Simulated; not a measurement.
Crystal: InCo3N.

```
In Co N
1.0
     3.82710    0.00000    0.00000
     0.00000    3.82710    0.00000
     0.00000    0.00000    3.82710
In Co N
1 3 1
Direct
  0.00000 0.00000 0.00000
  0.00000 0.50000 0.50000
  0.50000 0.00000 0.50000
  0.50000 0.50000 0.00000
  0.50000 0.50000 0.50000
```

The cell comes from a database or a generator and needn't be the stable form of this composition.

Base run:

- Program: an electronic-structure code
- Functional: r2SCAN
- Potentials or basis: built-in PAW
- Cutoff: 500 eV
- Density cutoff: 2000 eV
- k mesh: 5 × 5 × 5
- Occupations: fermi-dirac, width 0.05 eV
- Spin: collinear spin, ferromagnetic start
- Starting moments: [0.0, 2.0, 2.0, 2.0, 0.0] μB

Its results: band gap on the k mesh none (metal or under the smearing width); pressure -0.8 GPa; net moment 3.35 μB per cell; site moments In -0.04; Co +1.11; N +0.15 μB.

Q: The run is repeated on the same cell with these changes: k mesh from 5 × 5 × 5 to 7 × 7 × 7. What comes out?

A: Band gap on the k mesh none (metal or under the smearing width); pressure -1.3 GPa; net moment 3.22 μB per cell; site moments In -0.05; Co +1.07; N +0.15 μB.

Caveats: the magnetic or orbital state may not be the lowest; the PAW data sets come from PBE, with cores solved anew for the run's functional, which leaves a small shift of forces and pressure.

Not every run made on this cell is shown here.

Cost: of two timed runs behind this (r2SCAN band structure; inputs of 5 atoms), the shorter needed 28 s of wall time and the longer 37 s, on 2 threads of Arm Neoverse V1. Launch command: `dft run input.yaml --threads 2 --pin off --max-ram 5632MiB --backend cpu --events-out ev --progress --plain --runs-dir out`. The hosts were shared, and the program was a development build.
